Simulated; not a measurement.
Runs of the program on SrMn2P2. The structure is trigonal, space group P-3m1 (No. 164). Conventional cell: a = 3.852 Å, b = 3.852 Å, c = 7.126 Å, α = 90.00°, β = 90.00°, γ = 120.00°. Sr (site symmetry -3m) is surrounded by 6 P at 3.06 Å. Mn (site symmetry 3m) is surrounded by 4 P at 2.27 to 2.32 Å. P (site symmetry 3m) has 4 Mn at 2.27 to 2.32 Å as nearest neighbours. The cell is a database's computed one.

```csv
task,level,cell,cutoff (eV),points for each segment of the path,gap on the mesh (eV),pressure (GPa),moment (μB),relaxed volume (Å³/atom),largest force (eV/Å)
relaxation of cell and atoms,PBE+D4,relaxed,420,-,-,0.0,3.84,17.62,-
band structure,PBE,as given,420,14,none,-0.3,4.19,-,(a)
relaxation of cell and atoms,RPBE+D4,relaxed,420,-,none,0.0,4.06,(b),-
single point,PBE,as given,350,-,none,-0.3,4.19,-,0.06
```

Alike in all rows: potentials or basis built-in PAW; spin collinear, ferromagnetic start; k mesh 8 × 8 × 4; smearing fermi-dirac 0.05 eV.

Question: Estimate the missing entries.

Answer: (a) 0.07; (b) 17.69.

Caveats: only a ferromagnetic start was run, and an antiferromagnetic order may lie lower in energy; the plane-wave basis is chosen anew once the cell has moved, so the energies of steps on either side of that aren't comparable (some runs); pairwise dispersion overbinds metals, which lowers pressure and volume (some runs); the PAW data sets come from PBE, with cores solved anew for the run's functional, which leaves a small shift of forces and pressure (some runs); the cutoff lies under the one recommended for these potentials (some runs).

A k mesh can miss the band edges, and the runs leave out spin-orbit coupling on Sr.

A gap of «none» marks a metal or a gap under the smearing width.

Wall-clock times with 5 atoms in the input: PBE single point, 9.9 s; PBE band structure, 24 s; PBE+D4 cell relaxation, 42 s; RPBE+D4 cell relaxation, 50 s. They ran on 2 threads of Arm Neoverse V1. Launch command: `dft run input.yaml --threads 2 --pin off --max-ram 5120MiB --backend cpu --events-out ev --progress --plain --runs-dir out`. Each time covers all that its run computed. The hosts were shared, so the times are rough. The program was a development build.
